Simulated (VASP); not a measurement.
Runs of VASP 6.6.1 on CaCl2. Symmetry: P4_2/mnm, No. 136, tetragonal system. The conventional cell has a = 6.405 Å, b = 6.405 Å, c = 4.184 Å, α = 90.00°, β = 90.00°, γ = 90.00°. Ca (site symmetry mmm) is surrounded by 6 Cl at 2.75 Å. Cl (site symmetry m2m) is surrounded by 3 Ca at 2.75 Å. The cell comes from a database or a generator and needn't be the stable form of this composition.

```tsv
task	level	potentials or basis	cell	cutoff (eV)	gap on the mesh (eV)	pressure (GPa)	largest force (eV/Å)
relaxation of cell and atoms	PBEsol	VASP PAW PBE potentials, release 64 (Ca_sv, Cl)	relaxed	600	5.26	0.0	-
band structure	PBEsol	VASP PAW PBE potentials, release 64 (Ca_sv, Cl)	as given	520	(a)	-1.0	0.05
band structure	PBE	VASP PAW PBE potentials, release 64 (Ca_sv, Cl)	as given	520	5.36	-	-
band structure	LDA	VASP PAW LDA potentials, release 64 (Ca_sv, Cl)	as given	520	(c)	-2.8	0.08
band structure	RPBE	VASP PAW PBE potentials, release 64 (Ca_sv, Cl)	as given	520	5.53	(b)	0.02
```

Alike in all rows: no spin polarisation; k mesh 4 × 4 × 7; smearing fermi-dirac 0.05 eV.

Problem. Fill in the values left out.

Solution. (a) 5.25; (b) 2.5; (c) 5.06.

Caveats: the PAW data sets were made with another functional, which shifts forces and pressure a little (some runs); an odd mesh through Γ misses points on the zone boundary, where band edges often lie (some runs).

Wall time of the runs with 6 atoms in the input: PBEsol band structure, 4 min; PBEsol cell relaxation, 4.2 min; RPBE band structure, 5.6 min; LDA band structure, 7.3 min; PBE band structure, 7.9 min. They ran on one MPI rank of Intel Xeon Platinum 8375C (Ice Lake). Launch command: `mpirun -np 1 vasp_std > vasp.out`. The times give a sense of scale, and aren't a controlled comparison. The hosts were shared with other jobs, which can slow a run.
